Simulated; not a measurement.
CSO:

```
S O C
1.0
     3.38126    1.88933    2.07574
    -3.30150    1.86974    1.96431
     0.02292   -3.75758    2.01862
S O C
1 1 1
Direct
  0.54100 0.54100 0.54100
  0.99149 0.99149 0.99149
  0.79770 0.79770 0.79770
```

The cell comes from a database or a generator and needn't be the stable form of this composition.

The cell isn't the ideal one: cell strained at random at fixed volume.

* Program: an electronic-structure code
* Task: relaxation of cell and atoms
* Functional: revPBE
* Dispersion: D4
* Potentials or basis: built-in PAW
* Cutoff: 420 eV (not typed: the program's choice for these potentials)
* k mesh: 5 × 5 × 5
* Occupations: fermi-dirac, width 0.05 eV
* Spin: no spin polarisation

At the start: volume 25.35 Å³/atom.

Q: Where does the relaxation end?

A: It ends after 15 steps and the volume is 21.23 Å³/atom (-16.3 %); space group R3m (No. 160, to 0.05 Å).

Step by step:
```
step  energy change (eV)  largest force (eV/Å)  volume (Å³)
   1              0.0000                0.7918        76.06
   2             -0.0140                0.3891        73.33
   3             -0.0312                0.1469        67.83
   4             -0.0337                0.1240        66.65
   5             -0.0343                0.0781        66.59
   6             -0.0344                0.0154        66.56
   7             -0.0345                0.0152        66.48
   8             -0.0346                0.0082        66.46
   9             -0.0275                0.0051        66.46
  10             -0.0331                0.0916        63.70
  11             -0.0328                0.0018        63.98
  12             -0.0325                0.0039        64.16
  13             -0.0294                0.0031        64.16
  14             -0.0303                0.0024        63.69
  15             -0.0295                0.0025        63.69
```

Final structure:
```cif
data_structure
_symmetry_space_group_name_H-M 'P 1'
_symmetry_Int_Tables_number 1
_cell_length_a 4.0465
_cell_length_b 4.0333
_cell_length_c 4.0356
_cell_angle_alpha 98.107
_cell_angle_beta 98.033
_cell_angle_gamma 98.114
_cell_volume 63.69
loop_
_atom_site_label
_atom_site_type_symbol
_atom_site_fract_x
_atom_site_fract_y
_atom_site_fract_z
_atom_site_occupancy
S1 S 0.53475 0.53476 0.53489 1
O1 O 0.99646 0.99645 0.99633 1
C1 C 0.79899 0.79899 0.79898 1
```

Caveat: the plane-wave basis is chosen anew once the cell has moved, so the energies of steps on either side of that aren't comparable; the PAW data sets come from PBE, with cores solved anew for the run's functional, which leaves a small shift of forces and pressure.

Time and hardware: the revPBE+D4 cell relaxation behind this (3 atoms in its input) took 44 s of wall time on 2 threads of Arm Neoverse V1, with a peak memory of 0.42 GiB. The command was `dft run input.yaml --threads 2 --pin off --max-ram 5120MiB --backend cpu --events-out ev --progress --plain --runs-dir out`. The host was shared, and the program was a development build.
